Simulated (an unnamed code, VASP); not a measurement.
# One calculation of InGaAs2, two programs

The input INCAR:

```
SYSTEM = InGaAs2
PREC = Accurate
ENCUT = 520
EDIFF = 1E-7
ISMEAR = -1
SIGMA = 0.05
LREAL = .False.
LASPH = .True.
NELM = 80
ALGO = Normal
ISIF = 2
LWAVE = .False.
LCHARG = .False.
GGA = PS
NBANDS = 26
```

File KPOINTS:

```
Automatic mesh
0
Gamma
  7 7 7
  0 0 0
```

The input POSCAR:

```
InGaAs2
1.0
    2.1144150349      1.2207580896      6.9005105933
   -2.1144150349      1.2207580896      6.9005105933
    0.0000000000     -2.4415161791      6.9005105933
In As Ga
1 2 1
Direct
    0.6228100000      0.6182370000      0.6277380000
    0.5034130000      0.5011460000      0.4879490000
    0.0052590000     -0.0000270000      0.0066720000
    0.1166340000      0.1241610000      0.1334960000
```

The input input.yaml:

```yaml
crystal:
  lattice:
    - [2.1144150349, 1.2207580896, 6.9005105933]
    - [-2.1144150349, 1.2207580896, 6.9005105933]
    - [0.0, -2.4415161791, 6.9005105933]
  atoms:
    - { symbol: In, position: [0.62281, 0.618237, 0.627738] }
    - { symbol: As, position: [0.503413, 0.501146, 0.487949] }
    - { symbol: As, position: [0.005259, -2.7e-05, 0.006672] }
    - { symbol: Ga, position: [0.116634, 0.124161, 0.133496] }
hamiltonian:
  xc: pbesol
  pseudopotentials: { kind: paw }
kpoints:
  mp_grid: { grid: [7, 7, 7] }
scf:
  occupations: { method: fermi_dirac, width: 0.05 }
output:
  forces: true
  stress: true
  eigenvalues: true
```

Change from the starting cell: atoms moved at random, drawn with an rms of 0.05 Å.

Alike in both runs: task single point; functional PBEsol; k mesh 7 × 7 × 7; occupations fermi-dirac, width 0.05 eV; no spin polarisation.

|  | VASP | unnamed code |
| --- | --- | --- |
| version | VASP 6.6.1 | unnamed code |
| potentials or method | VASP PAW PBE potentials, release 64 (In_d, As, Ga_d) | unnamed-code PAW |
| plane-wave cutoff (eV) | 520 | 420 |
| valence electrons in the cell | 36 | 56 |

The unnamed code gave:

```
gap on the k mesh at the Fermi level (eV)       : none
pressure (GPa)                                  : -2.5
largest component of the traceless stress (GPa) : 0.78
rms of the force components (eV/Å)              : 0.270
```

Question: What did VASP give for the same quantities?

Answer: gap on the k mesh at the Fermi level (eV): none; pressure (GPa): -2.4; largest component of the traceless stress (GPa): 0.79; rms of the force components (eV/Å): 0.272.

Atom by atom the forces differ by 0.001 eV/Å (rms over components). A gap of «none» marks a metal or a gap that the smearing closes. The two sets of potentials don't hold the same shells in valence.

Caveats: the PAW data sets were made with another functional, which shifts forces and pressure a little (VASP); the PAW data sets come from PBE, with cores solved anew for the run's functional, which leaves a small shift of forces and pressure (unnamed code).

How long it took:

|  | VASP | unnamed code |
| --- | --- | --- |
| wall time | not given | 40 s |
| run on | 1 core | 1 thread |
| processor | Intel Xeon 6975P-C (Granite Rapids) | Intel Xeon at 2.3 GHz |
| launch command | `mpirun -np 1 vasp_std > vasp.out` | `dft run input.yaml --threads 1 --pin off --max-ram 3584MiB --backend cpu --events-out ev --progress --plain --runs-dir out` |

Each run was timed once on a shared host, so it is rough. A run may also have computed things that aren't shown. The unnamed code was a development build.
